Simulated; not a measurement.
**OsRu: what symmetry allows forces and stress to be**

```xyz
2
Lattice="2.5325 0.0000 0.0000 -1.2662 2.3768 0.0130 0.0000 0.0236 4.1461" Properties=species:S:1:pos:R:3 pbc="T T T"
Ru    0.0000    1.5888   -0.0199
Os    1.2662    0.7998    2.1060
```

These are results of DFT PBEsol, scalar-relativistic, plane waves, PAW, not measurements.

Plane waves to 420 eV, a k mesh through Γ of 16×16×10 on the computed 2-atom cell and Gaussian smearing (0.10 eV); no spin polarisation.

This distorted cell has space group Cm, with 2 operations.

**Question.** Without a calculation: in which directions can each atom feel a force?

**Answer.** A force must be left unchanged by every operation that keeps its atom in place, so it lies in the space that those operations leave fixed. Atoms that the group maps onto each other feel forces of one size.
```json
{"atom": "Ru1", "site symmetry": "m", "operations at the site": "2", "equivalent to atom": "1", "allowed force (Cartesian)": "in the plane normal to (1.00, 0.00, 0.00)"}
{"atom": "Os2", "site symmetry": "m", "operations at the site": "2", "equivalent to atom": "2", "allowed force (Cartesian)": "in the plane normal to (1.00, 0.00, 0.00)"}
```

That leaves 4 independent force components of 6, tied by 2 conditions that the forces sum to zero, so 2 remain. A relaxation in this cell that keeps the symmetry moves the atoms in these directions alone.

**Question.** And the stress tensor?

**Answer.** It must be invariant under the point group, which leaves 4 independent components: xz, xy vanish.

**Question.** Do the computed values obey this?

**Answer.** Yes. Forces (eV/Å):
```
Ru1  0.000  0.261  1.311
Os2  0.000 -0.261 -1.311
```

Stress (GPa, compression positive, xx yy zz yz xz xy): 70.90 15.88 47.86 -2.06 0.00 0.00. The program imposes the same operations on density, forces and stress, so this confirms the analysis and is no independent test of the calculation.

Spin–orbit coupling is left out, which can shift energies with elements as heavy as these.

The PBEsol single point behind this (2 atoms in its input) took 15 s of wall time on one thread (processor not recorded). The program was a development build.
